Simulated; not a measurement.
Crystal: TiRh.

```
CELL_PARAMETERS angstrom
3.11520 0.00000 0.00000
0.00000 3.11520 0.00000
0.00000 0.00000 3.11520
ATOMIC_POSITIONS crystal
Rh 0.00000 0.00000 0.00000
Ti 0.50000 0.50000 0.50000
```

The cell comes from a database or a generator and needn't be the stable form of this composition.

| Property | Result |
| --- | --- |
| Program | unnamed code |
| Task | relaxation of cell and atoms |
| Functional | BLYP |
| Potentials or basis | built-in PAW |
| Cutoff | 420 eV (not typed: the program's choice for these potentials) |
| k mesh | 9 × 9 × 9 |
| Occupations | fermi-dirac, width 0.05 eV |
| Spin | no spin polarisation |

At the start: volume 15.12 Å³/atom.

Problem. How do energy, volume and symmetry change on relaxing?

Solution. It ends after 5 steps and the volume is 15.64 Å³/atom (+3.5 %); space group Pm-3m (No. 221, to 0.05 Å).

The path:
```csv
step,energy change (eV),largest force (eV/Å),volume (Å³)
1,0.0000,0.0000,30.23
2,-0.0064,0.0000,32.18
3,-0.0195,0.0000,31.34
4,-0.0195,0.0000,31.29
5,-0.0200,0.0000,31.29
```

Final structure:
```
Rh Ti
1.0
     3.15103    0.00000    0.00000
     0.00000    3.15103    0.00000
     0.00000    0.00000    3.15103
Rh Ti
1 1
Cartesian
  0.0000 0.0000 0.0000
  1.5755 1.5755 1.5755
```

Caveat: the plane-wave basis is chosen anew once the cell has moved, so the energies of steps on either side of that aren't comparable; the PAW data sets come from PBE, with cores solved anew for the run's functional, which leaves a small shift of forces and pressure.

The BLYP cell relaxation behind this (2 atoms in its input) took 3.2 s of wall time on 2 threads of Arm Neoverse V2, with a peak memory of 0.31 GiB. The command was `dft run input.yaml --threads 2 --pin off --max-ram 5632MiB --backend cpu --events-out ev --progress --plain --runs-dir out`. The host was shared, and the program was a development build.
